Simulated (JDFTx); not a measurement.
CuO (Tenorite), 4 atoms in the cell. Symmetry: C2/c, No. 15, monoclinic system. The conventional cell has a = 4.684 Å, b = 3.423 Å, c = 5.129 Å, α = 90.00°, β = 99.54°, γ = 90.00°. Cu (site symmetry -1) has 4 O at 1.95 to 1.96 Å as nearest neighbours. O (site symmetry 2) has 4 Cu at 1.95 to 1.96 Å as nearest neighbours. 

```yaml
Program: JDFTx 1.7.0 (patched build)
Task: single point
Functional: LDA
Potentials_or_basis: PseudoDojo-SR-LDA-0.4.1-standard
Cutoff: 1143 eV
Density_cutoff: 9143 eV
k_mesh: 6 × 6 × 3
Occupations: fermi-dirac, width 0.05 eV
Spin: no spin polarisation
Density_cutoff_over_wavefunction_cutoff: 8
Max_SCF_steps: 100
SCF_threshold_on_the_energy: 1e-09 Ha
Solver_of_the_electrons: scf
Further_solve_for_the_empty_bands: yes
```

Potentials or basis: PseudoDojo-SR-LDA-0.4.1-standard.

The run is started by

```sh
$ jdftx -c 1 -i CuO.in -o CuO.out
```

Hardware: 1 thread of Arm Neoverse V2, with other jobs on the host.

Question: How long does it take, and how much memory?

Answer: It took 110 s on 1 thread of Arm Neoverse V2 (shared host), peak memory 0.23 GiB. Counts: scf iterations 13, bands 33, k points 34, plane waves 3555.
